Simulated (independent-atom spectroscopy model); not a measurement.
X-ray fluorescence of EuCuP

Material: EuCuP, density 6.99 g/cm³ (from a DFT-relaxed cell). Simulated primary fluorescence of a thick homogeneous sample (Sherman equation, xraylib cascade cross sections); no secondary enhancement or detector response. Only a fixed set of main lines is modelled (Kα, Kβ; from Sc Lℓ, Lη, Lα, Lβ1-4,6,15, Lγ1-3; from Gd Mα and Mβ, which are rough), and Siegbahn partners within 80 eV are merged at their weighted mean. Lines under 1 keV or 0.3 % are left out.

Conditions: 20.216 keV photons, incidence 45°, take-off 45° from the surface.

```
energy (keV)  assignment  relative intensity  depth (μm)
       5.177       Eu Lℓ                 1.7         3.2
       5.817       Eu Lη                0.90         4.2
       5.843    Eu Lα1,2                54.1         4.3
       6.438      Eu Lβ4                 8.1         5.3
       6.457      Eu Lβ1                41.5         5.3
       6.571      Eu Lβ3                12.1         5.5
       6.617      Eu Lβ6                0.67         5.6
       6.844   Eu Lβ2,15                12.7         6.0
       7.484      Eu Lγ1                 5.0         3.7
       7.784    Eu Lγ2,3                 2.8         3.1
       8.041    Cu Kα1,2               100.0         3.4
       8.905    Cu Kβ1,3                15.0         3.8
```

The depth is the 1/e sampling depth of each line in this geometry.

No peak is listed for P: its lines are not excited, lie outside the range or fall under the cut.
